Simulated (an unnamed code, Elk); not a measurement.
**InSb: levels along high-symmetry lines**

```
CELL_PARAMETERS angstrom
0.00000 3.23910 3.23910
3.23910 0.00000 3.23910
3.23910 3.23910 0.00000
ATOMIC_POSITIONS crystal
In 0.00000 0.00000 0.00000
Sb 0.75000 0.75000 0.75000
```

Atoms are numbered in the order listed.

The cell is COD entry 9008853, as deposited and not checked against the literature; nothing was relaxed.

Spin–orbit coupling is left out, though it moves levels of the heavy atoms by tenths of an eV or more.

Theory: Elk 11.2.3 with local patches, DFT, TB-mBJ exchange potential with LDA correlation, all-electron APW+lo, Dirac cores, scalar-relativistic bands.

Settings: a Γ-centred 9×9×9 k mesh, Fermi–Dirac smearing of 0.0272 eV, R·Kmax = 8 on the mean sphere radius, lmax = 10, no spin polarisation; the energy settled, though the test on the potential was never met; the unnamed code's LAPW agrees with Elk's plain run of this crystal in finding no gap (where the two part, Elk's levels and gaps are left out).

Points in fractions of the reciprocal vectors of this cell: Γ (0, 0, 0), X (-0.5, -0.5, 0), U (-0.375, -0.375, 0.25), K (-0.375, 0, 0.375), L (0, 0, 0.5), W (-0.5, -0.25, 0.25). The path joins them by straight lines in the order Γ–X–U–K–Γ–L–W–X; legs that retrace an earlier one aren't tabulated. Energies are in eV from the top of the valence band.

Question: Is there a gap, and where are the band edges?

Answer: 0.52 eV, direct at Γ.

Question: List the levels between -20 and 10 eV at the symmetry points.

Answer: 
Γ: -15.15 (×3), -15.06 (×2), -10.49, 0.00 (×3), 0.52, 3.30 (×3), 6.46, 8.36 (×2), 9.32 (×3)
X: -15.21, -15.11 (×2), -15.08, -15.05, -8.58, -5.58, -2.14 (×2), 1.72, 1.81, 8.65 (×2), 9.36
U: -15.21, -15.12 (×2), -15.07, -15.06, -8.62, -5.45, -2.94, -1.81, 2.04, 4.06, 6.77, 6.78, 7.47, 8.67
K: -15.21, -15.12 (×2), -15.07, -15.06, -8.62, -5.45, -2.94, -1.81, 2.04, 4.06, 6.77, 6.78, 7.47, 8.67
L: -15.19, -15.13 (×2), -15.06 (×2), -9.17, -5.32, -0.94 (×2), 1.06, 4.11 (×2), 6.75, 8.86, 9.55 (×2)
W: -15.21, -15.12, -15.11, -15.07, -15.06, -8.55, -5.47, -2.70, -2.55, 3.82, 4.31, 4.70, 5.33, 9.51

Question: What is the character of the state at the top of the valence band on the path?

Answer: Sb p 43 %, In p 6 %, In d 4 % inside the spheres, with 46 % between them (or in higher l).

Question: What is the character of the state at the bottom of the conduction band on the path?

Answer: In s 37 %, Sb s 33 % inside the spheres, with 29 % between them (or in higher l).

Run times: 3 timed runs behind this (inputs of 2 atoms; 1 unconverged or failed). Wall time, on one thread of Intel Xeon Platinum 8488C (Sapphire Rapids), where recorded: unnamed code, 39 s. Some hosts were shared, and the unnamed code was a development build.
